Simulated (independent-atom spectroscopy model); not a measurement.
**X-ray fluorescence of CoB₂Mo₂**

Material: CoB₂Mo₂, density 8.917 g/cm³ (from a DFT-relaxed cell). Simulated primary fluorescence of a thick homogeneous sample (Sherman equation, xraylib cascade cross sections); no secondary enhancement or detector response. Only a fixed set of main lines is modelled (Kα, Kβ; from Sc Lℓ, Lη, Lα, Lβ1-4,6,15, Lγ1-3; from Gd Mα and Mβ, which are rough), and Siegbahn partners within 80 eV are merged at their weighted mean. Lines under 1 keV or 0.3 % are left out.

Conditions: 12 keV photons, incidence 60°, take-off 40° from the surface.

```
energy (keV)  assignment  relative intensity  depth (μm)
       2.293    Mo Lα1,2                 2.5        0.90
       2.395      Mo Lβ1                0.98        0.99
       2.467    Mo Lβ3,4                0.48         1.1
       6.925    Co Kα1,2               100.0         3.3
       7.649    Co Kβ1,3                16.6         4.0
```

The depth is the 1/e sampling depth of each line in this geometry.

Question: How do the shares of the listed intensity compare with the atomic fractions?

Answer: Co: 96.7 % of the intensity, 20.0 % of the atoms; Mo: 3.3 % of the intensity, 40.0 % of the atoms. Excitation, fluorescence yield and absorption in the matrix differ from line to line. No peak is listed for B (not excited, outside the range or under the cut).
